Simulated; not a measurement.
The cell is COD entry 1523398, as deposited and not checked against the literature; nothing was relaxed.

A run on NbRu: DFT, PBE, all-electron LAPW, scalar-relativistic. The input:

```yaml
crystal:
  lattice:
    - [3.184, 0.0, 0.0]
    - [0.0, 3.184, 0.0]
    - [0.0, 0.0, 3.184]
  atoms:
    - { symbol: Nb, position: [0.0, 0.0, 0.0] }
    - { symbol: Ru, position: [0.5, 0.5, 0.5] }
kpoints:
  mp_grid: { grid: [11, 11, 11] }
scf:
  occupations: { method: fermi_dirac, width: 0.03 }
hamiltonian:
  xc: pbe
  pseudopotentials:
    kind: all_electron
    lapw: { basis_error: 0.00025, muffin_tin_radii: { Ru: 1.544, Nb: 1.544 } }
output:
  forces: true
  stress: true
  eigenvalues: true
```

**Question.** Did this run give a result to trust?

**Answer.** No. The program refused the input. The typed spheres overlap: twice 1.544 Å exceeds the shortest distance, 2.757 Å; smaller radii, or none typed, cure it. It says:
```
Error: `kind: all_electron` solves this crystal on LAPW (the input types lapw, or this build lists no dataset of some species for it), and no LAPW basis is found for it: the given muffin-tin radii of Nb and Ru, or the smallest supported ones, add up to 3.088 Å, and 2.757 Å are free between these atoms; give smaller radii, or leave one out; where each species has a listed dataset, leave lapw and dirac_shells out and run without spin–orbit coupling, or set another kind (and leave the keys of all_electron out)
```
 The same cell converged in the base run, which differs by not having this change: all sphere radii typed as 1.544 A.
